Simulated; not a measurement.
# How the vibrations of Rh change with volume

The calculation used DFT LDA, scalar-relativistic, plane waves, PAW. Plane waves to 420 eV; Γ-centred k mesh 20×20×20; Fermi-Dirac smearing of 0.15 eV. No spin polarisation. Phonons by linear response, acoustic sum rule imposed.

The cell, relaxed at this level:
```yaml
crystal:
  lattice:
    - [0.00000, 1.87873, 1.87873]
    - [1.87873, 0.00000, 1.87873]
    - [1.87873, 1.87873, 0.00000]
  atoms:
    - { symbol: Rh, position: [0.00000, 0.00000, 0.00000] }
```

In a metal, frequencies depend on the k mesh and the smearing, soft modes most.

Cells at 0.98 and 1.02 times the equilibrium volume were relaxed in shape and atoms as far as symmetry leaves them free; γ = −d ln ν / d ln V, modes matched by rank. Linear response on a 2×2×2 q mesh; q in fractions of the reciprocal vectors.

(1) Give the frequencies (cm⁻¹) at the three volumes and the mode Grüneisen parameters.

(2) What pressures hold the two strained cells, and what bulk modulus follows?

Results:

(1)
| q | 0.98 V | V | 1.02 V | γ | degeneracy |
| --- | --- | --- | --- | --- | --- |
| 0.00 0.00 -0.50 | 148 | 142 | 137 | 1.95 | 2 |
| 0.00 0.00 -0.50 | 268 | 253 | 239 | 2.81 | 1 |
| 0.00 -0.50 -0.50 | 199 | 190 | 182 | 2.31 | 2 |
| 0.00 -0.50 -0.50 | 253 | 239 | 226 | 2.90 | 1 |

(2) 6.63 GPa at 0.98 V and -5.87 GPa at 1.02 V, so B = −dP/d ln V ≈ 313 GPa.

Cost: 6 runs of about 4.6 core-minutes in all, on Intel Xeon Platinum 8259CL (Skylake/Cascade Lake) (shared hosts).